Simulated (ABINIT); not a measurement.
BaF2:

```
Ba F
1.0
     4.45539    0.00000    0.00000
    -2.22770    3.85848    0.00000
     0.00000    0.00000    6.21667
Ba F
2 4
Direct
  0.66667 0.33333 0.75000
  0.33333 0.66667 0.25000
  0.33333 0.66667 0.75000
  0.66667 0.33333 0.25000
  0.00000 0.00000 0.00000
  0.00000 0.00000 0.50000
```

The cell comes from a database or a generator and needn't be the stable form of this composition.

Base run:

* Program: ABINIT 10.8.3 (patched build)
* Functional: PBEsol
* Potentials or basis: PseudoDojo NC SR PBEsol v0.4.1 standard
* Cutoff: 1143 eV
* k mesh: 7 × 7 × 5
* Occupations: fermi-dirac, width 0.05 eV
* Spin: no spin polarisation

Its results: band gap on the k mesh 5.77 eV, direct; pressure -4.1 GPa.

The run is repeated on the same cell with these changes: functional from PBEsol to LDA; potentials or basis from PseudoDojo NC SR PBEsol v0.4.1 standard to JTH PAW LDA v2.0; cutoff from 1143 eV to 626 eV. What comes out?

Band gap on the k mesh 5.63 eV, direct; pressure -6.9 GPa.

Caveats: spin-orbit coupling is left out, which moves the levels of the heavy elements; this set's barium file shifts pressures by 1 GPa against other sets (some runs); this release of the barium file is off (some runs); this set's barium file shifts pressures by 1.5 GPa and gaps by 0.1 eV against other sets (some runs).

Wall time of the runs with 6 atoms in the input: LDA band structure, 99 s; PBEsol band structure, 4.8 min. They ran on 4 MPI ranks of Intel Xeon Platinum 8259CL (Skylake/Cascade Lake). Launch command: `mpirun --bind-to none -np 4 abinit run.abi > log 2>&1`. Each time covers all that its run computed. The hosts were shared with other jobs, which can slow a run.
